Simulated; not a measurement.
Bicrystals of relaxed bulk Rh (Fm-3m, 14.05 Å³/atom, gap on the mesh 0.00 eV): one grain is mirrored in the boundary plane and shifted (fractions of the plane's cell), where said the two species change places in it, close atoms are joined, tilt boundaries are opened by 0.15 Å, then atoms and the cell's height are relaxed. Energies are the mean of the cell's two boundaries over the bulk on a matched mesh; other shifts may lie lower.

All numbers below come from DFT PBE, scalar-relativistic, plane waves, PAW.

Cutoff 420 eV, Gaussian smearing of 0.10 eV, energies at zero smearing, symmetry of each start kept, no spin polarisation.

```csv
start,atoms,k mesh,boundary energy (mJ/m²),excess width (Å),gap on the mesh (eV)
"Σ5 (310), mirror between planes, shift [0.5, 0]",20,10×6×3,2065,0.45,0
"Σ5 (310), mirror on a plane, shift [0, 0]",18,10×6×3,1426,0.34,0
```

Small energy differences in metals hang on the k mesh (about 10 mJ/m² or 1 to 2 meV/atom on the mesh of the relaxation).

Cost: 3 timed runs behind this (PBE cell relaxation) needed 2.2 s to 5.3 min of wall time each, on 4 threads of Arm Neoverse V2 or Intel Xeon 6975P-C (Granite Rapids). The hosts were shared with other jobs. The program was a development build.
